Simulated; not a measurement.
## TiNi: the effect of Hubbard term

Crystal: TiNi.

```
Ni Ti
1.0
     2.98807    0.00000    0.00000
     0.00000    2.98807    0.00000
     0.00000    0.00000    2.98807
Ni Ti
1 1
Direct
  0.00000 0.00000 0.00000
  0.50000 0.50000 0.50000
```

The cell comes from a database or a generator and needn't be the stable form of this composition.

Alike in all runs:

| Quantity | Value |
| --- | --- |
| Program | unnamed code |
| Task | density of states |
| Functional | PBE |
| Potentials or basis | built-in PAW |
| Cutoff | 420 eV (not typed: the program's choice for these potentials) |
| k mesh | 7 × 7 × 7 |
| Occupations | fermi-dirac, width 0.05 eV |
| Spin | collinear spin, antiferromagnetic start |
| Starting moments | [1.0, -1.0] μB |
| Hubbard projectors | ortho-atomic (the default) |
| Double counting | fll (the default) |

Task: One run gave: pressure 6.6 GPa; moment 0.37 μB. Which Hubbard term did it use?
A. Ni d U = 3 eV, Ti d U = 3 eV
B. Ni d U = 2 eV, Ti d U = 2 eV
C. Ni d U = 5 eV, Ti d U = 5 eV
D. none

Result: B.

```csv
Hubbard term,pressure (GPa),moment (μB)
none,3.6,0.00
"Ni d U = 2 eV, Ti d U = 2 eV",6.6,0.37
"Ni d U = 3 eV, Ti d U = 3 eV",13.0,1.91
"Ni d U = 5 eV, Ti d U = 5 eV",25.4,2.00
```

Caveats: the starting moments weren't kept; the magnetic or orbital state may not be the lowest (some runs); the U is typed as a test and isn't derived for this compound (some runs).

Cost: 4 timed runs behind this (inputs of 2 atoms) needed 4.3 to 97 s of wall time each, on 2 threads of Arm Neoverse V1. Launch command: `dft run input.yaml --threads 2 --pin off --max-ram 5632MiB --backend cpu --events-out ev --progress --plain --runs-dir out`. The hosts were shared, and the program was a development build.
